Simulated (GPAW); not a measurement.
# NbIn2S2 in GPAW: notebook

The runs below take NbIn2S2 through single point, with PBE+D3, optB88-vdW, r2SCAN+D3(BJ).

Everything below comes from runs of GPAW 26.7.0. Logs are shortened: lines on timing, memory, paths and dates and some standing lists are left out, and cuts for length are marked. The log counts tension as positive stress, the text compression.

### 1 The cell of the first run

The cell holds a slab with vacuum, 5 atoms: a = 3.339 Å, b = 3.339 Å, c = 23.746 Å, α = 90.00°, β = 90.00°, γ = 120.00°.

### 2 Single point, PBE+D3 (the (0 0 1) slab of NbInS2, cut from the database cell, not relaxed)

run.py

```python
import numpy as np
from ase.calculators.mixing import SumCalculator
from ase.dft.bandgap import bandgap
from ase.io import read, write
from ase.units import Bohr
from dftd3.ase import DFTD3
from gpaw import GPAW, PW
from gpaw.elf import elf_from_dft_calculation

atoms = read('POSCAR')
atoms.pbc = (True, True, False)

calc = GPAW(mode=PW(450),
            xc='PBE',
            kpts={'size': (9, 9, 1), 'gamma': True},
            occupations={'name': 'fermi-dirac', 'width': 0.05},
            setups={'S': 'v3'},
            nbands=-18,
            convergence={'density': 1e-05, 'energy': 1e-05},
            maxiter=150,
            poissonsolver={'dipolelayer': 'xy'},
            txt='gpaw.txt')
atoms.calc = SumCalculator([calc, DFTD3(method='pbe', damping='d3zero')])
energy = atoms.get_potential_energy()
forces = atoms.get_forces()
calc.write('gs.gpw')
write('result.traj', atoms)
print(f'Energy: {energy:.6f} eV')
print('Forces (eV/A):')
print(forces.round(4))
print('Fermi level:', round(calc.get_fermi_level(), 4), 'eV')
print(f'Gap: {bandgap(calc)[0]:.4f} eV, direct: {bandgap(calc, direct=True)[0]:.4f} eV')

v = calc.get_electrostatic_potential().mean(axis=(0, 1))
z = np.arange(len(v)) * atoms.cell[2, 2] / len(v)
ef = calc.get_fermi_level()
np.savetxt('planar.dat', np.c_[z, v], fmt='%.4f')
below, above = np.interp([1.5, atoms.cell[2, 2] - 1.5], z, v) - ef
print(f'Work functions: bottom {below:.4f} eV, top {above:.4f} eV')
print('Dipole moment:', *calc.get_dipole_moment().round(5), 'e A')

# fields on the real-space grid
write('density.cube', atoms, data=calc.get_pseudo_density() * Bohr**3)
write('potential.cube', atoms, data=calc.get_electrostatic_potential())
write('elf.cube', atoms, data=elf_from_dft_calculation(calc).data)
```

POSCAR

```
NbIn2S2
1.0
    3.3388606147      0.0000000000      0.0000000000
   -1.6694303074      2.8915381120      0.0000000000
    0.0000000000      0.0000000000     23.7456075300
In S Nb S In
1 1 1 1 1
Direct
    0.3333333300      0.6666666600      0.3158478885
    0.3333333300      0.6666666600      0.4340932557
    0.6666666700      0.3333333400      0.5000000000
    0.3333333300      0.6666666600      0.5659067443
    0.3333333300      0.6666666600      0.6841521115
```

Potentials or basis: GPAW PAW data sets (gpaw-data 1.2.1), newer versions, pw.

On the command line:

```
OMP_NUM_THREADS=1 python run.py
```

gpaw.txt:

```text
__  _  _
 | _ |_)|_||  |
 |__||  | ||/\| - 26.7.0

Input parameters:
  mode=PW(ecut=450.00000000000006),
  convergence={'density': 1e-05, 'energy': 1e-05},
  kpts=MonkhorstPack(size=(9, 9, 1), gamma=True),
  maxiter=150,
  nbands=-18,
  occupations=Occupations(name='fermi-dirac', width=0.05),
  poissonsolver=PoissonSolver(dipolelayer='xy'),
  setups={'S': 'v3'},
  xc=XC(name='PBE')

Diagonalizing LCAO Hamiltonian
Converting LCAO to pw mode

        In

        S

           Nb
        S

        In

Atoms  # Å, Bohr magnetons
|   | symbol |         x |        y |         z |    initial magnetic moments |
|---|--------|-----------|----------|-----------|-----------------------------|
| 0 |     In | -0.000000 | 1.927692 |  7.500000 | ( 0.0000,  0.0000,  0.0000) |
| 1 |      S | -0.000000 | 1.927692 | 10.307808 | ( 0.0000,  0.0000,  0.0000) |
| 2 |     Nb |  1.669430 | 0.963846 | 11.872804 | ( 0.0000,  0.0000,  0.0000) |
| 3 |      S | -0.000000 | 1.927692 | 13.437799 | ( 0.0000,  0.0000,  0.0000) |
| 4 |     In | -0.000000 | 1.927692 | 16.245608 | ( 0.0000,  0.0000,  0.0000) |

Unit cell  # Å
| periodic |         x |        y |         z |   lengths |     angles |
|----------|-----------|----------|-----------|-----------|------------|
|      yes |  3.338861 | 0.000000 |  0.000000 |  3.338861 |  90.000000 |
|      yes | -1.669430 | 2.891538 |  0.000000 |  3.338861 |  90.000000 |
|       no |  0.000000 | 0.000000 | 23.745608 | 23.745608 | 120.000000 |

Number of symmetries: 12
Symmetry operations  # r_c * U_cc + t_c -> r_c
|    | kind |            matrix            |
|----|------|------------------------------|
|  0 |  σ   |  1, 1, 0,  0,-1, 0,  0, 0, 1 |
|  1 |  C2  |  1, 1, 0,  0,-1, 0,  0, 0,-1 |
|  2 |  E   |  1, 0, 0,  0, 1, 0,  0, 0, 1 |
|  3 |  σ   |  1, 0, 0,  0, 1, 0,  0, 0,-1 |
|  4 |  C3  |  0, 1, 0, -1,-1, 0,  0, 0, 1 |
|  5 |  S3  |  0, 1, 0, -1,-1, 0,  0, 0,-1 |
|  6 |  σ   |  0,-1, 0, -1, 0, 0,  0, 0, 1 |
|  7 |  C2  |  0,-1, 0, -1, 0, 0,  0, 0,-1 |
|  8 |  σ   | -1, 0, 0,  1, 1, 0,  0, 0, 1 |
|  9 |  C2  | -1, 0, 0,  1, 1, 0,  0, 0,-1 |
| 10 |  C3  | -1,-1, 0,  1, 0, 0,  0, 0, 1 |
| 11 |  S3  | -1,-1, 0,  1, 0, 0,  0, 0,-1 |

BZ-sampling:
  Number of BZ points: 81
  Number of IBZ points: 12

  Monkhorst-Pack size: [9, 9, 1]
  Monkhorst-Pack shift: [0, 0, 0]

K-points  # in reciprocal-cell coordinates
|     |                                coordinates |     weight |
|-----|--------------------------------------------|------------|
|   0 | (  0.00000000,   0.00000000,   0.00000000) | 0.01234568 |
|   1 | (  0.11111111,   0.00000000,   0.00000000) | 0.07407407 |
|   2 | (  0.22222222,  -0.11111111,   0.00000000) | 0.07407407 |
|   3 | (  0.22222222,   0.00000000,   0.00000000) | 0.07407407 |
|   4 | (  0.33333333,  -0.11111111,   0.00000000) | 0.14814815 |
|   5 | (  0.33333333,   0.00000000,   0.00000000) | 0.07407407 |
|   6 | (  0.33333333,   0.33333333,   0.00000000) | 0.02469136 |
|   7 | (  0.44444444,  -0.22222222,   0.00000000) | 0.07407407 |
|   8 | (  0.44444444,  -0.11111111,   0.00000000) | 0.14814815 |
|   9 | (  0.44444444,   0.00000000,   0.00000000) | 0.07407407 |
| ... |                                            |            |
|  11 | (  0.44444444,   0.44444444,   0.00000000) | 0.07407407 |

Plane wave coefficients: 4995
Cutoff: 450.00000000000006 eV

Spin-components: 1 (collinear spins)
Bands:           43
Projectors:      28
Spin-degeneracy: 2
Datatype:        complex128

Density:
  Valence electrons: 51.0
  Components: 1
  Grid points: [ 18  18 120]
  Charge: 0.0  # |e|

Potential:
  Grid points: [ 18  18 120]

species:
  In:
    name:    Indium
    Z:       49.0
    valence: 13
    core:    36
    charge:  0.0  # [|e|]
    compensation charges:
      type: gauss
      rc: 0.36  # [Å]
      lmax: 2
    cutoffs:
      filter: 2.09  # [Å]
      core: 2.48  # [Å]
    projectors
    | kind |    occ | energy [eV] | rcut [Å] |
    |------|--------|-------------|----------|
    |   5s |  2.000 |      -8.203 |    1.185 |
    |   5p |  1.000 |      -2.521 |    1.244 |
    |   4d | 10.000 |     -18.629 |    1.148 |
    |    s |        |      19.008 |    1.185 |
    |    p |        |      24.691 |    1.244 |
    |    d |        |       8.583 |    1.148 |

    Using partial waves for In as LCAO basis

  S:
    name:    Sulfur
    Z:       16.0
    valence: 6
    core:    10
    charge:  0.0  # [|e|]
    compensation charges:
      type: gauss
      rc: 0.26  # [Å]
      lmax: 2
    cutoffs:
      filter: 2.13  # [Å]
      core: 1.67  # [Å]
    projectors
    | kind |    occ | energy [eV] | rcut [Å] |
    |------|--------|-------------|----------|
    |   3s |  2.000 |     -17.256 |    1.217 |
    |   3p |  4.000 |      -7.009 |    0.953 |
    |    s |        |       9.955 |    1.217 |
    |    p |        |      20.203 |    0.953 |
    |    d |        |       0.000 |    0.847 |

    Using partial waves for S as LCAO basis

  Nb:
    name:    Niobium
    Z:       41.0
    valence: 13
    core:    28
    charge:  0.0  # [|e|]
    compensation charges:
      type: gauss
      rc: 0.40  # [Å]
      lmax: 2
    cutoffs:
      filter: 2.35  # [Å]
      core: 1.51  # [Å]
    projectors
    | kind |    occ | energy [eV] | rcut [Å] |
    |------|--------|-------------|----------|
    |   4s |  2.000 |     -58.361 |    1.323 |
    |   5s |  1.000 |      -3.980 |    1.323 |
    |   4p |  6.000 |     -34.526 |    1.323 |
    |   5p |  0.000 |      -1.111 |    1.323 |
    |   4d |  4.000 |      -3.041 |    1.244 |
    |    d |        |      24.171 |    1.244 |

    Using partial waves for Nb as LCAO basis

Reference energy: -445574.029438  # eV

eigensolver:
  PPCG
  Converge bands: occupied
  niter=2

density mixing:
  MSR1-Mixer
  Pratt-step length: 0.05
  Maximum mixing coefficient: 0.75
  Old densities: 10
  SVD Regularization: 0.005
  Good broyden scale: 1.0
  Trust region scale: 1.0
  Backstep threshold: 4.0
  History deletion threshold: 6.0
  Fourier metric: weight=20.0, sigma=0.015

occupation numbers:
  Fermi-Dirac:
    width: 0.0500  # eV

<gpaw.new.pw.poisson.DipoleLayerPWPoissonSolver object>
xc functional:
  name: PBE with 2 nearest neighbor stencil

convergence criteria:
- Maximum integral of absolute [dens]ity change: 1e-05 electrons / valence electron
- Maximum [total energy] change in last 3 cyles: 1e-05 eV / valence electron
- Maximum integral of absolute [eigenst]ate change: 4e-08 eV^2 / valence electron
maximum number of iterations: 150

SCF iterations
|iter     | |      energy | eigst |  dens |
|---------|-|-------------|-------|-------|
|iter:   1| |  -28.812897 | +0.07 |       |
|iter:   2| |  -28.500782 | -1.43 | -1.18 |
|iter:   3| |  -31.025870 | -1.22 | -1.23 |
|iter:   4| |  -28.128350 | -1.23 | -1.08 |
|iter:   5| |  -27.507738 | -2.45 | -1.49 |
|iter:   6| |  -27.406035 | -2.79 | -1.74 |
|iter:   7| |  -27.417217 | -3.29 | -2.16 |
|iter:   8| |  -27.393624 | -3.73 | -2.19 |
|iter:   9| |  -27.393276 | -4.93 | -3.00 |
|iter:  10| |  -27.393483c| -5.32 | -3.19 |
|iter:  11| |  -27.393340c| -6.16 | -3.51 |
|iter:  12| |  -27.393333c| -7.33 | -4.43 |
|iter:  13| |  -27.393331c| -7.68c| -5.00 |
|iter:  14| |  -27.393332c| -8.15c| -5.54c|

Converged in 14 steps
Energy contributions relative to reference atoms: (reference = -445574.029438)

Energy contributions:
  Kinetic:          31.646847
  Coulomb:         -36.739677
  Zero:              0.352153
  External:          0.000000
  Xc:              -22.644935
  Entropy:          -0.015441
  Spinorbit:         0.000000
  ----------------------------
  Free energy:     -27.401052
  Extrapolated:    -27.393332

dipole moment: (-5.524362, 3.189492, 0.000005)  # |e|*Ang

Fermi level: 1.668
Eigenvalues  # (at kpt = [0.000, 0.000, 0.000])
| band index |      eig [eV] | occ [0-2] |
|------------|---------------|-----------|
|          0 |       -53.481 |     2.000 |
|        ... |               |           |
|         17 |        -5.649 |     2.000 |
|         18 |        -3.812 |     2.000 |
|         19 |        -1.312 |     2.000 |
|         20 |        -1.139 |     2.000 |
|         21 |        -1.139 |     2.000 |
|         22 |        -0.193 |     2.000 |
|         23 |        -0.193 |     2.000 |
|         24 |         0.881 |     2.000 |
|         25 |         2.800 |     0.000 |
|         26 |         3.174 |     0.000 |
|         27 |         4.072 |     0.000 |
|         28 |         4.072 |     0.000 |
|         29 |         4.134 |     0.000 |
|         30 |         4.134 |     0.000 |
|         31 |         5.005 |     0.000 |
|         32 |         5.467 |     0.000 |
|        ... |               |           |
|         42 |        11.499 |     0.000 |

No gap
No difference between direct/indirect transitions
vacuum-level: 5.206  # V
Workfunctions: 3.539, 3.539 eV (top, bottom)

Forces  # eV/Ang
|        x |       y |        z |
|----------|---------|----------|
|  0.00000 | 0.00000 |  0.18782 |  # In   0
| -0.00000 | 0.00000 | -0.06735 |  # S    1
|  0.00000 | 0.00000 |  0.00000 |  # Nb   2
| -0.00000 | 0.00000 |  0.06735 |  # S    3
|  0.00000 | 0.00000 | -0.18782 |  # In   4

# Writing to gs.gpw (mode='')
```

Run time: 40 s. Hardware: 1 thread of Intel Xeon 6975P-C (Granite Rapids), shared host; peak memory 0.26 GiB.

Results:

```
Free energy                     : -28.5502 eV
Largest force                   : 0.364 eV/Å
Band gap on the k mesh          : none (metal or under the smearing width)
Dispersion energy per atom      : -0.230 eV
Dipole across the slab          : 0.00 e·Å
Work function of the upper face : 3.54 eV
Work function of the lower face : 3.54 eV
```

Forces on the atoms (eV/Å):
```
In   0.000  0.000  0.364
S    0.000  0.000 -0.070
Nb   0.000  0.000  0.000
S    0.000  0.000  0.070
In   0.000  0.000 -0.364
```

Levels at points of the mesh, in eV from the Fermi level:
```csv
k point,band 23,band 24,band 25,band 26,band 27,band 28
"(0.00, 0.00, 0.00)",-1.86,-1.86,-0.79,1.13,1.51,2.40
```

### 3 Single point, optB88-vdW (the (0 0 1) slab of NbInS2, cut from the database cell, not relaxed)

run.py

```python
import numpy as np
from ase.dft.bandgap import bandgap
from ase.io import read, write
from gpaw import GPAW

atoms = read('NbIn2S2.xyz')
atoms.pbc = (True, True, False)

calc = GPAW(mode='lcao',
            h=0.16,
            basis='dzp',
            xc={'name': 'optB88-vdW', 'backend': 'libvdwxc'},
            kpts={'size': (9, 9, 1), 'gamma': True},
            occupations={'name': 'fermi-dirac', 'width': 0.05},
            convergence={'density': 1e-05, 'energy': 1e-05},
            random=True,
            maxiter=75,
            legacy_gpaw=True,
            poissonsolver={'dipolelayer': 'xy'},
            txt='gpaw.txt')
atoms.calc = calc
energy = atoms.get_potential_energy()
forces = atoms.get_forces()
calc.write('gs.gpw')
write('result.traj', atoms)
print(f'Energy: {energy:.6f} eV')
print('Forces (eV/A):')
print(forces.round(4))
print('Fermi level:', round(calc.get_fermi_level(), 4), 'eV')
print(f'Gap: {bandgap(calc)[0]:.4f} eV, direct: {bandgap(calc, direct=True)[0]:.4f} eV')

v = calc.get_electrostatic_potential().mean(axis=(0, 1))
z = np.arange(len(v)) * atoms.cell[2, 2] / len(v)
ef = calc.get_fermi_level()
np.savetxt('planar.dat', np.c_[z, v], fmt='%.4f')
below, above = np.interp([1.5, atoms.cell[2, 2] - 1.5], z, v) - ef
print(f'Work functions: bottom {below:.4f} eV, top {above:.4f} eV')
print('Dipole moment:', *calc.get_dipole_moment().round(5), 'e A')
```

NbIn2S2.xyz

```xyz
5
Lattice="3.3388606147 0.0000000000 0.0000000000 -1.6694303074 2.8915381120 0.0000000000 0.0000000000 0.0000000000 23.7456075300" Properties=species:S:1:pos:R:3 pbc="T T T"
In     0.0000000000      1.9276920554      7.5000000000
S      0.0000000000      1.9276920554     10.3078080820
Nb     1.6694303073      0.9638460566     11.8728037650
S      0.0000000000      1.9276920554     13.4377994480
In     0.0000000000      1.9276920554     16.2456075300
```

Potentials or basis: GPAW PAW data sets (gpaw-data 1.2.1), lcao:dzp.

On the command line:

```
OMP_NUM_THREADS=1 python run.py
```

It took 4.5 min on 1 thread of Intel Xeon 6975P-C (Granite Rapids), shared host; peak memory 0.44 GiB.

It converged, with:

```yaml
Free_energy: -141.2934 eV
Largest_force: 0.512 eV/Å
Band_gap_on_the_k_mesh: none (metal or under the smearing width)
Dipole_across_the_slab: 0.00 e·Å
Work_function_of_the_upper_face: 3.68 eV
Work_function_of_the_lower_face: 3.68 eV
```

Forces in eV/Å, atoms in the order of the input:
```
In   0.000  0.000  0.118
S    0.000  0.000 -0.512
Nb   0.000  0.000  0.000
S    0.000  0.000  0.512
In   0.000  0.000 -0.118
```

Levels at points of the mesh, in eV from the Fermi level:
```csv
k point,band 22,band 23,band 24,band 25,band 26,band 27,band 28,band 29
"(0.00, 0.00, 0.00)",-2.82,-1.84,-1.84,-0.78,1.15,1.54,2.45,2.45
```

Caveat: the real-space grid adds noise to forces; the PAW data sets were made with another functional, which shifts forces and pressure a little; the basis of atomic orbitals isn't converged, which shifts pressures, moduli and gaps.

### 4 Single point, r2SCAN+D3(BJ) (the (0 0 1) slab of NbInS2, cut from the database cell, not relaxed)

run.py

```python
import numpy as np
from ase import Atoms
from ase.calculators.mixing import SumCalculator
from ase.dft.bandgap import bandgap
from ase.io import write
from dftd3.ase import DFTD3
from gpaw import GPAW, PW

atoms = Atoms(['In', 'S', 'Nb', 'S', 'In'],
              cell=[[3.3388606147, 0, 0.0],
                    [-1.6694303074, 2.891538112, 0.0],
                    [0.0, 0.0, 23.74560753]],
              scaled_positions=[[0.33333333, 0.66666666, 0.3158478885],
                                [0.33333333, 0.66666666, 0.4340932557],
                                [0.66666667, 0.33333334, 0.5],
                                [0.33333333, 0.66666666, 0.5659067443],
                                [0.33333333, 0.66666666, 0.6841521115]],
              pbc=True)
atoms.pbc = (True, True, False)

calc = GPAW(mode=PW(450),
            xc='MGGA_X_R2SCAN+MGGA_C_R2SCAN',
            kpts={'size': (9, 9, 1), 'gamma': True},
            occupations={'name': 'fermi-dirac', 'width': 0.05},
            setups={'Nb': '5'},
            nbands=-18,
            convergence={'density': 1e-05, 'energy': 1e-05},
            maxiter=150,
            poissonsolver={'dipolelayer': 'xy'},
            txt='gpaw.txt')
atoms.calc = SumCalculator([calc, DFTD3(method='r2scan', damping='d3bj')])
energy = atoms.get_potential_energy()
forces = atoms.get_forces()
calc.write('gs.gpw')
write('result.traj', atoms)
print(f'Energy: {energy:.6f} eV')
print('Forces (eV/A):')
print(forces.round(4))
print('Fermi level:', round(calc.get_fermi_level(), 4), 'eV')
print(f'Gap: {bandgap(calc)[0]:.4f} eV, direct: {bandgap(calc, direct=True)[0]:.4f} eV')

v = calc.get_electrostatic_potential().mean(axis=(0, 1))
z = np.arange(len(v)) * atoms.cell[2, 2] / len(v)
ef = calc.get_fermi_level()
np.savetxt('planar.dat', np.c_[z, v], fmt='%.4f')
below, above = np.interp([1.5, atoms.cell[2, 2] - 1.5], z, v) - ef
print(f'Work functions: bottom {below:.4f} eV, top {above:.4f} eV')
print('Dipole moment:', *calc.get_dipole_moment().round(5), 'e A')
```

Potentials or basis: GPAW PAW data sets (gpaw-data 1.2.1), other valence, pw.

On the command line:

```
OMP_NUM_THREADS=1 python run.py
```

Wall time 2.4 min (1 thread of Intel Xeon 6975P-C (Granite Rapids), shared host); peak memory 0.46 GiB.

It converged, with:

```
Free energy                     : -75.5801 eV
Largest force                   : 0.378 eV/Å
Band gap on the k mesh          : none (metal or under the smearing width)
Dispersion energy per atom      : -0.148 eV
Dipole across the slab          : 0.00 e·Å
Work function of the upper face : 3.61 eV
Work function of the lower face : 3.61 eV
```

Forces in eV/Å, atoms in the order of the input:
```
In   0.000  0.000  0.378
S    0.000  0.000 -0.322
Nb   0.000  0.000  0.000
S    0.000  0.000  0.322
In   0.000  0.000 -0.378
```

Levels at points of the mesh, in eV from the Fermi level:
```tsv
k point	band 19	band 20	band 21	band 22	band 23	band 24
(0.00, 0.00, 0.00)	-2.02	-2.02	-0.76	1.29	1.67	2.57
```

Caveat: the PAW data sets were made with another functional, which shifts forces and pressure a little.

### 5 Overview

```tsv
level	potentials or basis	cutoff (eV)	maxiter	data set	mixer	random start of the orbitals	older calculator (legacy_gpaw)	grid spacing	other keys	gap on the mesh (eV)	largest force (eV/Å)	work function (eV)
PBE+D3	GPAW PAW data sets (gpaw-data 1.2.1), newer versions, pw	450	150	S v3	-	-	-	-	-	none	0.36	3.54
optB88-vdW	GPAW PAW data sets (gpaw-data 1.2.1), lcao:dzp	-	75	-	pulay	yes	yes	0.16 Å	several, not listed	none	0.51	3.68
r2SCAN+D3(BJ)	GPAW PAW data sets (gpaw-data 1.2.1), other valence, pw	450	150	Nb 5	-	-	-	-	-	none	0.38	3.61
```

Alike in all rows: task single point; no spin polarisation; cell the (0 0 1) slab of NbInS2, cut from the database cell, not relaxed; k mesh 9 × 9 × 1; smearing fermi-dirac 0.05 eV.

Caveats: the PAW data sets were made with another functional, which shifts forces and pressure a little (some runs); the real-space grid adds noise to forces (some runs); the basis of atomic orbitals isn't converged, which shifts pressures, moduli and gaps (some runs).

Absolute energies hang on the potentials; compare differences alone.
